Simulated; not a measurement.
Strain and the gap of Cd2TeSe (P3m1)

Cd2TeSe (P3m1) from a database structure, relaxed with r2SCAN in a plane-wave code. Space group P3m1 (No. 156), trigonal; a = 4.487 Å, c = 7.339 Å in the conventional setting, 32.00 Å³ an atom. Around Cd lie 1 Se at 2.66 Å and 3 Te at 2.80 Å; around Cd lie 3 Se at 2.71 Å and 1 Te at 2.84 Å; around Te lie 4 Cd at 2.80–2.84 Å; around Se lie 4 Cd at 2.66–2.71 Å.

The axes x, y and z are those of this cell:
```
Cd Te Se
1.0
     4.48741    0.00000    0.00000
    -2.24371    3.88621    0.00000
     0.00000    0.00000    7.33920
Cd Te Se
2 1 1
Cartesian
  2.2437 1.2954 3.5489
  0.0000 0.0000 0.1108
  0.0000 0.0000 4.6075
  2.2437 1.2954 0.8921
```

Unstrained: The r2SCAN gap is direct at Γ: 0.665 eV. The HSE06 gap is direct at Γ: 1.043 eV. Meshes: r2SCAN 6×6×4, HSE06 6×6×2. Strains are changes of length per length, and xy shears are angles. After each strain the atoms were relaxed again with r2SCAN within the symmetry that the strain leaves, so tilts or polar shifts that break it weren't tested; points keep the names that they have in the unstrained zone. Calculated for a static, non-magnetic cell.

Changes of the least gap in eV (an overlap counts as a negative gap):
```
                                      strain  volume change (%)  space group  r2SCAN   HSE06  energy rise, r2SCAN (meV/atom)
xy shear, engineering strain (angle) -0.42 %                0.0           P1  -0.010  -0.010                             0.0
           isotropic -2.56 % on every length               -7.5         P3m1  +0.114  +0.129                            28.9
                    uniaxial -5.24 % along z               -5.2         P3m1  +0.145  +0.151                            21.1
                    uniaxial +0.91 % along x               +0.9           Cm  -0.024  -0.027                             0.5
```

Xy shear, engineering strain (angle) -0.42 %. HSE06: the gap goes from 1.043 to 1.033 eV (-0.010 eV); with r2SCAN the top three valence levels at Γ, grouped 2+1 from the top over 343 meV, become 1+1+1 over 353 meV. Stress change with r2SCAN, compression positive: xx 0.00, yy 0.00, zz 0.00, xy +0.06 GPa.

Isotropic -2.56 % on every length. HSE06: the gap goes from 1.043 to 1.172 eV (+0.129 eV); with r2SCAN the top three valence levels at Γ, grouped 2+1 from the top over 343 meV, become 2+1 over 400 meV. Stress change with r2SCAN, compression positive: xx +4.11, yy +4.11, zz +4.26 GPa. For HSE06, dE_g/d ln V = -1.6 eV over this step.

Uniaxial -5.24 % along z, other directions held. HSE06: the gap goes from 1.043 to 1.194 eV (+0.151 eV); with r2SCAN the top three valence levels at Γ, grouped 2+1 from the top over 343 meV, become 2+1 over 139 meV. Stress change with r2SCAN, compression positive: xx +1.99, yy +1.99, zz +4.06 GPa.

Uniaxial +0.91 % along x, other directions held. HSE06: the gap goes from 1.043 to 1.016 eV (-0.027 eV); with r2SCAN the top three valence levels at Γ, grouped 2+1 from the top over 343 meV, become 1+1+1 over 334 meV. Stress change with r2SCAN, compression positive: xx -0.58, yy -0.33, zz -0.28 GPa.

Spin-orbit coupling is left out, which matters wherever the heavy atoms make up the band edges.

The meshes of the hybrids are coarse, so their gaps aren't converged to the digits shown.

The splittings at Γ are without spin-orbit coupling, which regroups them where it is of like size or larger.

Wall-clock times with 4 atoms in the input: r2SCAN single point (5 runs), 7.1 to 25 s each; HSE06 single point (5 runs), 71 s to 2.9 min each. They ran on 4 threads of Arm Neoverse V2. Launch command: `dft run input.yaml --threads 4 --pin off --max-ram 4608MiB --backend cpu --events-out ev --progress --plain --runs-dir out`. Each time covers all that its run computed. The hosts were shared, so the times are rough. The program was a development build.
